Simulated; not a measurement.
**Rb2CO3, one structure, two calculations**

Cell: a computed structure from the Materials Project (it need not be an observed phase), atoms as given.

Space group P2_1/c (No. 14); a = 5.8586, b = 10.0276, c = 7.4069 Å, β = 98.43°.

```
site  Wyckoff  site symmetry       x       y       z
 Rb1       4e              1  0.2624  0.2754  0.0251
 Rb5       4e              1  0.2406  0.9178  0.1887
   C       4e              1  0.2487  0.5822  0.2608
 O13       4e              1  0.0705  0.8467  0.7856
 O17       4e              1  0.4123  0.8667  0.6827
 O21       4e              1  0.2628  0.4594  0.3178
```

One atom of each set is listed.

First run. Level of theory: DFT, PBE, plane waves and PAW, scalar-relativistic, 420 eV cutoff, Γ-centred 4×2×3 k-points, Fermi–Dirac smearing 0.02 eV.

```json
{"site": "Rb1", "V_zz (10²¹ V/m²)": "3.10", "η": "0.90"}
{"site": "Rb5", "V_zz (10²¹ V/m²)": "5.96", "η": "0.37"}
{"site": "C", "V_zz (10²¹ V/m²)": "2.57", "η": "0.04"}
{"site": "O13", "V_zz (10²¹ V/m²)": "-11.96", "η": "0.95"}
{"site": "O17", "V_zz (10²¹ V/m²)": "-12.02", "η": "0.92"}
{"site": "O21", "V_zz (10²¹ V/m²)": "-11.91", "η": "0.97"}
```

Second run. The same atoms and settings, except that the functional is r2SCAN and the cutoff is 500 eV.

Question: What does the second run give?

Answer: 

| site | V_zz | η | change of V_zz |
| --- | --- | --- | --- |
| Rb1 | 3.19 | 0.91 | +0.09 |
| Rb5 | 6.05 | 0.38 | +0.09 |
| C | 3.04 | 0.03 | +0.47 |
| O13 | -12.43 | 0.95 | -0.47 |
| O17 | -12.47 | 0.92 | -0.45 |
| O21 | -12.39 | 0.97 | -0.48 |

The largest change of V_zz is on O21, from -11.91 to -12.39. In per cent, |V_zz| changes by +2 to +3 on Rb, +18 on C, +4 on O (all sites that start above 0.5).

Without spin–orbit coupling (the program notes it for Rb) the gradients can shift by some per cent, and by up to a factor of two, as the program warns.
For the second run: The largest force is 0.3 eV/Å, so the atoms aren't at the calculated equilibrium and relaxing them would move these values.

Time and hardware: of two timed runs behind this (inputs of 24 atoms), the shorter took 79 s of wall time and the longer 2.5 min, on one thread of Arm Neoverse V1. Launch command: `dft run input.yaml --threads 1 --pin off --max-ram 2560MiB --backend cpu --events-out ev --progress --plain --runs-dir out`. The hosts were shared, and the program was a development build.
